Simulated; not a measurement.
A (100) slab of CdAu (Pm-3m (No. 221)), 8 planes, outer planes Au (top) and Cd (bottom), with 8 atoms (Cd4Au4) in a surface cell of A = 11.480 Å², as cut from the bulk:

```
CELL_PARAMETERS angstrom
3.38825 0.00000 0.00000
0.00000 3.38825 0.00000
0.00000 0.00000 26.85887
ATOMIC_POSITIONS crystal
Cd 0.50000 0.50000 0.27924
Au 0.00000 0.00000 0.34231
Cd 0.50000 0.50000 0.40539
Au 0.00000 0.00000 0.46846
Cd 0.50000 0.50000 0.53154
Au 0.00000 0.00000 0.59461
Cd 0.50000 0.50000 0.65769
Au 0.00000 0.00000 0.72076
```

Method: DFT PBE, scalar-relativistic, plane waves, PAW. Settings: cutoff 420 eV, Γ-centred mesh 10×10×1 on the computed 8-atom cell, Gaussian smearing of 0.10 eV; no spin polarisation. The cell repeats along c with a dipole correction in the vacuum.

Against the same 8 atoms in the bulk, the slab as cut lies 1.322 eV higher and the relaxed slab 1.255 eV higher.

Question: Work out the surface energy before and after relaxation.

Answer: The slab has two faces, so γ = (E_slab − N·E_bulk)/(2A), the mean of both. As cut: 1.322/(2 × 11.480) = 0.0576 eV/Å², and 1 eV/Å² = 16.02 J/m², so γ = 0.92 J/m². Relaxed: 1.255/(2 × 11.480) = 0.0547 eV/Å² = 0.88 J/m². Relaxation recovers 5 % of the cost of cutting.

Question: What is the ideal work of this cut, per area?

Answer: Griffith's ideal work is 2γ: 1.84 J/m² if the new faces stay rigid, 1.75 J/m² if they relax. One thickness was run, 8 planes, so γ can still shift with it.

Wall times, where recorded: PBE cell relaxation (2 atoms), 9.3 s on 2 threads; PBE single point (2 runs, 2 to 8 atoms), 1.2 to 34 s each on one thread; PBE relaxation (8 atoms), 2.6 min on one thread. They ran on Arm Neoverse V2 or Intel Xeon 6975P-C (Granite Rapids), where recorded. The times give a sense of scale, and aren't a controlled comparison. Some hosts were shared with other jobs. The program was a development build.
